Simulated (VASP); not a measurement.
Runs of VASP 6.6.1 on Nb2CS. The structure is hexagonal, space group P6_3/mmc (No. 194). The conventional cell has a = 3.344 Å, b = 3.344 Å, c = 11.581 Å, α = 90.00°, β = 90.00°, γ = 120.00°. Nb (site symmetry 3m) is surrounded by 3 C at 2.22 Å. S (site symmetry -6m2) is surrounded by 6 Nb at 2.64 Å. C (site symmetry -3m) is surrounded by 6 Nb at 2.22 Å. The cell comes from a database or a generator and needn't be the stable form of this composition.

| task | level | potentials or basis | spin | U | smearing | further INCAR settings | gap on the mesh (eV) | pressure (GPa) | largest force (eV/Å) |
| --- | --- | --- | --- | --- | --- | --- | --- | --- | --- |
| electrostatic potential | r2SCAN+D4 | VASP PAW PBE potentials, release 64 (Nb_sv, S, C) | collinear, ferromagnetic start | - | gaussian 0.01 eV | ALGO = Normal; EDIFF = 1e-06 | none | -5.2 | 0.37 |
| single point | PBE | VASP PAW PBE potentials, release 54 (Nb_sv, S, C) | off | - | gaussian 0.02 eV | ALGO = Fast; EDIFF = 1e-06 | none | -3.2 | 0.11 |
| electron localisation function | SCAN+D3(BJ)+U | VASP PAW PBE potentials, release 64 (Nb_sv, S, C) | off | Nb d U = 7 eV | fermi-dirac 0.1 eV | ALGO = Normal; EDIFF = 1e-06 | none | (b) | 0.02 |
| optical spectrum | PBEsol+D3(BJ) | VASP PAW PBE potentials, release 54 (Nb_sv, S, C) | off | - | gaussian 0.1 eV | ALGO = Fast; EDIFF = 1e-06; NBANDS = 60 | none | -15.0 | (a) |

Alike in all rows: cell as given; k mesh 9 × 9 × 3; cutoff (eV) 520.

Problem. Fill in the values left out.

Solution. (a) 0.15; (b) 5.1.

Caveats: the PAW data sets were made with another functional, which shifts forces and pressure a little (some runs); pairwise dispersion overbinds metals, which lowers pressure and volume (some runs); U without spin polarisation on a metal has little footing (some runs); spectra need much finer meshes, so this one isn't converged (some runs); independent-particle spectra lack excitons (some runs); the intraband (Drude) part of a metal's response may be missing (some runs).

A k mesh can miss the band edges, and the runs leave out spin-orbit coupling on Nb.

A gap of «none» marks a metal or a gap under the smearing width.

Run times: 4 timed runs behind this (inputs of 8 atoms) needed 3.8 to 13 min of wall time each, on one MPI rank of Intel Xeon 6975P-C (Granite Rapids). For example: PBE single point, 4.7 min. The hosts were shared with other jobs, which can slow a run.
